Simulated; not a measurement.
# LaGaO3 (R-3c): response to moved atoms and strain, part 2 of 2

How does LaGaO3 (R-3c) push back when it is distorted? Each run changes the relaxed cell in one way.

DFT PBE, scalar-relativistic, plane waves, PAW. The steps go on from the part before.

## Step 3: Atom 2 (La) moved 0.05 Å along x

The input, input.yaml:

```yaml
crystal:
  lattice:
    - [2.797457139, 1.6151126323, 4.4870222698]
    - [-2.797457139, 1.6151126323, 4.4870222698]
    - [0.0, -3.2302252645, 4.4870222698]
  atoms:
    - { symbol: La, position: [0.25, 0.25, 0.25] }
    - { symbol: La, position: [0.7589366874, 0.7410633126, 0.75] }
    - { symbol: Ga, position: [0.0, 0.0, 0.0] }
    - { symbol: Ga, position: [0.5, 0.5, 0.5] }
    - { symbol: O, position: [0.8188359656, 0.6811640344, 0.25] }
    - { symbol: O, position: [0.25, 0.8188359656, 0.6811640344] }
    - { symbol: O, position: [0.6811640344, 0.25, 0.8188359656] }
    - { symbol: O, position: [0.1811640344, 0.3188359656, 0.75] }
    - { symbol: O, position: [0.75, 0.1811640344, 0.3188359656] }
    - { symbol: O, position: [0.3188359656, 0.75, 0.1811640344] }
basis:
  ecutwfc: 420
  ecutrho_ratio: 4
kpoints:
  mp_grid: { grid: [6, 6, 6] }
hamiltonian:
  xc: pbe
scf:
  occupations: { method: gaussian, width: 0.05 }
output:
  forces: true
  stress: true
  eigenvalues: true
```

Launch:

```bash
> dft run input.yaml --threads 4 --pin off --max-ram 8192MiB --backend cpu --events-out ev --progress --plain --runs-dir out
```

Standard output (excerpt; [...] marks lines left out):

```text
Warning: RAYON_NUM_THREADS=4 ignored (pool sized by the plan → 4); use --threads N
[...]
Pseudopotentials: kind: paw
Pseudopotential: La, paw, valence charge 11, recommended cutoff 420 eV (normal), La.paw
Pseudopotential: Ga, paw, valence charge 13, recommended cutoff 420 eV (normal), Ga.paw
Pseudopotential: O, paw, valence charge 6, recommended cutoff 420 eV (normal), O.paw
Functional definition: PBE
[...]
Crystal: 10 atoms, lattice volume = 121.640 Å³
Basis set: ecut = 420 eV, 2391 PW (Γ), exchange–correlation on 80×80×80 points (8 copies of the dense FFT grid, shifted against one another)
Bands: 52, of which v1, the nominal top of the filled ones, is band 42 counted from 1 (41 counted from 0)
Symmetry: 2 space group operations
Space group: C2 (ITA 5), of the structure as read, at distance tolerance 5.0e-5 Å
k-points: 68 of 216 (time reversal used)
[...]
SCF iter   6: F=-23482.456072 eV  HF=-23482.456072 eV  |F-HF|=4.38e-8  |Δ(HF+E_count)|=   8.12e-8  Δρ=7.86e-6  dr2=5.39e-8  ethr=1.19e-10  ⟨swp⟩=9.7  Hψ=16617  notcnv=0
[...]
SCF converged after 6 iterations
Free energy (F): -23482.456072 eV
[...]
E sigma→0 (E₀):  -23482.456072 eV
Fermi energy:    12.421430 eV
[...]
--- Forces (eV/Å), atoms counted from 1 ---
  atom   1  La     0.11225963     0.00000000     0.00000000
  atom   2  La    -0.47966715     0.00000000     0.00000000
  atom   3  Ga     0.08575309    -0.05103233    -0.00567660
  atom   4  Ga     0.08575309     0.05103233     0.00567660
  atom   5  O      0.04189041     0.00000000     0.00000000
  atom   6  O     -0.00888169    -0.02777475    -0.03881047
  atom   7  O     -0.00888169     0.02777475     0.03881047
  atom   8  O      0.09513584     0.00000000     0.00000000
[...]
--- Stress (GPa, compression-positive) ---
        0.480710       0.000000       0.000000
        0.000000      -0.323041       0.029796
        0.000000       0.029796       0.034287
  P = ⅓ Tr σ = 0.0640 GPa (0.640 kbar)
--- Band table (eV; the first three rows and the last of 68) ---
[...]
```

Wall time 13 s (4 threads of Arm Neoverse V1, shared host); peak memory 0.64 GiB.

Result: volume 12.164 Å³/atom, pressure 0.06 GPa, mesh gap 3.35 eV.

Forces on the atoms, as numbers:

```
atom  x (eV/Å)  y (eV/Å)  z (eV/Å)
 La1     0.112     0.000     0.000
 La2    -0.480     0.000     0.000
 Ga3     0.086    -0.051    -0.006
 Ga4     0.086     0.051     0.006
  O5     0.042     0.000     0.000
  O6    -0.009    -0.028    -0.039
  O7    -0.009     0.028     0.039
  O8     0.095     0.000     0.000
  O9     0.038    -0.006     0.005
 O10     0.038     0.006    -0.005
```

## Step 4: Strain e1 = +0.03, atoms carried along

input.yaml, as its differences from that of step 3:

```diff
@@ -2,4 +2,4 @@
   lattice:
-    - [2.797457139, 1.6151126323, 4.4870222698]
-    - [-2.797457139, 1.6151126323, 4.4870222698]
+    - [2.8813808532, 1.6151126323, 4.4870222698]
+    - [-2.8813808532, 1.6151126323, 4.4870222698]
     - [0.0, -3.2302252645, 4.4870222698]
@@ -7,3 +7,3 @@
     - { symbol: La, position: [0.25, 0.25, 0.25] }
-    - { symbol: La, position: [0.7589366874, 0.7410633126, 0.75] }
+    - { symbol: La, position: [0.75, 0.75, 0.75] }
     - { symbol: Ga, position: [0.0, 0.0, 0.0] }
```

Launch:

```bash
> dft run input.yaml --threads 4 --pin off --max-ram 8192MiB --backend cpu --events-out ev --progress --plain --runs-dir out
```

Standard output (excerpt; [...] marks lines left out):

```text
Warning: RAYON_NUM_THREADS=4 ignored (pool sized by the plan → 4); use --threads N
[...]
[... 5 set-up lines as earlier in the session ...]
[...]
Crystal: 10 atoms, lattice volume = 125.289 Å³
Basis set: ecut = 420 eV, 2459 PW (Γ), exchange–correlation on 80×80×80 points (8 copies of the dense FFT grid, shifted against one another)
Bands: 52, of which v1, the nominal top of the filled ones, is band 42 counted from 1 (41 counted from 0)
Symmetry: 4 space group operations
Space group: C2/c (ITA 15), of the structure as read, at distance tolerance 5.0e-5 Å
k-points: 68 of 216
[...]
SCF iter   6: F=-23482.368326 eV  HF=-23482.368326 eV  |F-HF|=3.81e-8  |Δ(HF+E_count)|=   1.56e-7  Δρ=7.58e-6  dr2=5.16e-8  ethr=1.19e-10  ⟨swp⟩=7.3  Hψ=18318  notcnv=0
[...]
SCF converged after 6 iterations
Free energy (F): -23482.368326 eV
[...]
E sigma→0 (E₀):  -23482.368326 eV
Fermi energy:    11.856881 eV
[...]
--- Forces (eV/Å), atoms counted from 1 ---
  atom   1  La    -0.12756724     0.00000000     0.00000000
  atom   2  La     0.12756724     0.00000000     0.00000000
  atom   3  Ga     0.00000000    -0.00000000     0.00000000
  atom   4  Ga     0.00000000     0.00000000     0.00000000
  atom   5  O      0.14086879     0.00000000     0.00000000
  atom   6  O     -0.06923013     0.04853525     0.01108299
  atom   7  O     -0.06923013    -0.04853525    -0.01108299
  atom   8  O     -0.14086879     0.00000000     0.00000000
[...]
--- Stress (GPa, compression-positive) ---
       -8.462191       0.000000       0.000000
        0.000000      -3.658844      -0.338411
        0.000000      -0.338411      -2.473007
  P = ⅓ Tr σ = -4.8647 GPa (-48.647 kbar)
--- Band table (eV; the first three rows and the last of 68) ---
[...]
```

Wall time 8.5 s (4 threads of Arm Neoverse V1, shared host); peak memory 0.72 GiB.

Result: volume 12.529 Å³/atom, pressure -4.86 GPa, gap on the mesh 3.00 eV.

Forces on the atoms, as numbers:

```
atom  x (eV/Å)  y (eV/Å)  z (eV/Å)
 La1    -0.128     0.000     0.000
 La2     0.128     0.000     0.000
  O5     0.141     0.000     0.000
  O6    -0.069     0.049     0.011
  O7    -0.069    -0.049    -0.011
  O8    -0.141     0.000     0.000
  O9     0.069    -0.049    -0.011
 O10     0.069     0.049     0.011
```

## Step 5: Strain e3 = +0.03, atoms carried along

input.yaml, as its differences from that of step 4:

```diff
@@ -2,5 +2,5 @@
   lattice:
-    - [2.8813808532, 1.6151126323, 4.4870222698]
-    - [-2.8813808532, 1.6151126323, 4.4870222698]
-    - [0.0, -3.2302252645, 4.4870222698]
+    - [2.797457139, 1.6151126323, 4.6216329379]
+    - [-2.797457139, 1.6151126323, 4.6216329379]
+    - [0.0, -3.2302252645, 4.6216329379]
   atoms:
```

Launch:

```bash
> dft run input.yaml --threads 4 --pin off --max-ram 8192MiB --backend cpu --events-out ev --progress --plain --runs-dir out
```

Standard output (excerpt; [...] marks lines left out):

```text
Warning: RAYON_NUM_THREADS=4 ignored (pool sized by the plan → 4); use --threads N
[...]
[... 5 set-up lines as earlier in the session ...]
[...]
Crystal: 10 atoms, lattice volume = 125.289 Å³
Basis set: ecut = 420 eV, 2427 PW (Γ), exchange–correlation on 80×80×80 points (8 copies of the dense FFT grid, shifted against one another)
Bands: 52, of which v1, the nominal top of the filled ones, is band 42 counted from 1 (41 counted from 0)
Symmetry: 12 space group operations
Space group: R-3c (ITA 167), of the structure as read, at distance tolerance 5.0e-5 Å
k-points: 32 of 216
[...]
SCF iter   6: F=-23482.377371 eV  HF=-23482.377370 eV  |F-HF|=4.60e-8  |Δ(HF+E_count)|=   1.81e-7  Δρ=7.79e-6  dr2=5.35e-8  ethr=1.19e-10  ⟨swp⟩=9.3  Hψ=7628  notcnv=0
[...]
SCF converged after 6 iterations
Free energy (F): -23482.377371 eV
[...]
E sigma→0 (E₀):  -23482.377371 eV
Fermi energy:    11.810804 eV
[...]
--- Forces (eV/Å), atoms counted from 1 ---
  atom   1  La    -0.00000000    -0.00000000     0.00000000
  atom   2  La     0.00000000     0.00000000     0.00000000
  atom   3  Ga     0.00000000    -0.00000000    -0.00000000
  atom   4  Ga    -0.00000000     0.00000000     0.00000000
  atom   5  O      0.01252188     0.00000000     0.00000000
  atom   6  O     -0.00626094     0.01084427    -0.00000000
  atom   7  O     -0.00626094    -0.01084427     0.00000000
  atom   8  O     -0.01252188     0.00000000     0.00000000
[...]
--- Stress (GPa, compression-positive) ---
       -2.491424       0.000000      -0.000000
        0.000000      -2.491424      -0.000000
        0.000000      -0.000000      -7.722851
  P = ⅓ Tr σ = -4.2352 GPa (-42.352 kbar)
--- Band table (eV; the first three rows and the last of 32) ---
[...]
```

Run time: 4.5 s. Hardware: 4 threads of Arm Neoverse V1, shared host; peak memory 0.59 GiB.

Result: volume 12.529 Å³/atom, pressure -4.24 GPa, mesh gap 3.07 eV.

## Step 6: All atoms moved at random (σ = 0.15 Å), cell strained at random (1 %)

The input, input.yaml:

```yaml
crystal:
  lattice:
    - [2.8343197922, 1.6397180194, 4.5668381409]
    - [-2.8008910043, 1.6126194346, 4.5557509807]
    - [-0.0067536689, -3.2083462521, 4.5454598398]
  atoms:
    - { symbol: La, position: [0.2817780184, 0.2285701744, 0.2019379951] }
    - { symbol: La, position: [0.7795887376, 0.7334935251, 0.7457954093] }
    - { symbol: Ga, position: [0.0007135443, 0.0258522924, -0.0001425263] }
    - { symbol: Ga, position: [0.4980124587, 0.4529433781, 0.5162363876] }
    - { symbol: O, position: [0.7602522104, 0.6967651402, 0.2820495051] }
    - { symbol: O, position: [0.2514489856, 0.8052900073, 0.6850075099] }
    - { symbol: O, position: [0.7043869826, 0.2727438757, 0.7814254591] }
    - { symbol: O, position: [0.1774770551, 0.3485086658, 0.7491364341] }
    - { symbol: O, position: [0.7900415982, 0.1640216709, 0.3421754213] }
    - { symbol: O, position: [0.2563004092, 0.7718112702, 0.1963784047] }
basis:
  ecutwfc: 420
  ecutrho_ratio: 4
kpoints:
  mp_grid: { grid: [6, 6, 6] }
hamiltonian:
  xc: pbe
scf:
  occupations: { method: gaussian, width: 0.05 }
output:
  forces: true
  stress: true
  eigenvalues: true
```

Launch:

```bash
> dft run input.yaml --threads 4 --pin off --max-ram 8192MiB --backend cpu --events-out ev --progress --plain --runs-dir out
```

Standard output (excerpt; [...] marks lines left out):

```text
Warning: RAYON_NUM_THREADS=4 ignored (pool sized by the plan → 4); use --threads N
[...]
[... 5 set-up lines as earlier in the session ...]
[...]
Crystal: 10 atoms, lattice volume = 124.117 Å³
Basis set: ecut = 420 eV, 2427 PW (Γ), exchange–correlation on 80×80×80 points (8 copies of the dense FFT grid, shifted against one another)
Bands: 52, of which v1, the nominal top of the filled ones, is band 42 counted from 1 (41 counted from 0)
[... 2 set-up lines as earlier in the session ...]
k-points: 112 of 216 (time reversal used)
[...]
SCF iter   8: F=-23480.173386 eV  HF=-23480.173386 eV  |F-HF|=4.33e-10  |Δ(HF+E_count)|=   2.47e-8  Δρ=3.88e-6  dr2=1.67e-8  ethr=1.19e-10  ⟨swp⟩=4.9  Hψ=20624  notcnv=0
[...]
SCF converged after 8 iterations
Free energy (F): -23480.173386 eV
[...]
E sigma→0 (E₀):  -23480.173386 eV
Fermi energy:    12.321123 eV
[...]
--- Forces (eV/Å), atoms counted from 1 ---
  atom   1  La    -0.41437604    -2.06407079     0.85594878
  atom   2  La    -1.52339749     0.06214703    -0.43021802
  atom   3  Ga     0.49987392     0.05335622    -3.22124430
  atom   4  Ga    -1.37293584     3.65299532     2.57284663
  atom   5  O      0.02919854     1.59134255    -0.28432174
  atom   6  O     -1.19283439    -0.31466628     0.49868476
  atom   7  O      1.01492728    -2.08875416     1.41848146
  atom   8  O      1.48636602    -1.98635969    -1.33071246
[...]
--- Stress (GPa, compression-positive) ---
        6.517644      -0.537354       1.454143
       -0.537354       3.419996      -1.665206
        1.454143      -1.665207       0.972535
  P = ⅓ Tr σ = 3.6367 GPa (36.367 kbar)
--- Band table (eV; the first three rows and the last of 112) ---
[...]
```

Wall time 26 s (4 threads of Arm Neoverse V1, shared host); peak memory 0.8 GiB.

In short: volume 12.412 Å³/atom, pressure 3.64 GPa, gap on the mesh 2.32 eV.

Forces on the atoms, as numbers:

```
atom  x (eV/Å)  y (eV/Å)  z (eV/Å)
 La1    -0.414    -2.064     0.856
 La2    -1.523     0.062    -0.430
 Ga3     0.500     0.053    -3.221
 Ga4    -1.373     3.653     2.573
  O5     0.029     1.591    -0.284
  O6    -1.193    -0.315     0.499
  O7     1.015    -2.089     1.418
  O8     1.486    -1.986    -1.331
  O9    -1.025     0.991    -1.244
 O10     2.498     0.103     1.165
```

## Step 7: Results

What follows sums up all 2 parts.

| change | change of free energy (meV/atom) | largest force (eV/Å) | largest change of stress (GPa) |
| --- | --- | --- | --- |
| atom 10 (O) moved 0.2 Å along x | 18.23 | 2.025 | 1.44 |
| atom 2 (La) moved 0.05 Å along x | 1.18 | 0.480 | 0.48 |
| strain e1 = +0.03, atoms carried along | 9.95 | 0.141 | 8.47 |
| strain e3 = +0.03, atoms carried along | 9.05 | 0.013 | 7.73 |
| all atoms moved at random (σ = 0.15 Å), cell strained at random (1 %) | 229.45 | 4.674 | 6.51 |

Moving atom 10 by 0.20 Å meets a restoring force of 1.803 eV/Å along the move, a force constant of about 9.0 eV/Å². Moving atom 2 by 0.05 Å meets a restoring force of 0.480 eV/Å along the move, a force constant of about 9.6 eV/Å². The strain e1 = +0.03 changes that stress component by -8.47 GPa (compression positive), a ratio of 282 GPa; that is a secant over a finite strain with the atoms carried along, not the elastic constant. The strain e3 = +0.03 changes that stress component by -7.73 GPa (compression positive), a ratio of 258 GPa; that is a secant over a finite strain with the atoms carried along, not the elastic constant. No change lowers the energy by more than 0.5 meV/atom; other distortions weren't tried.
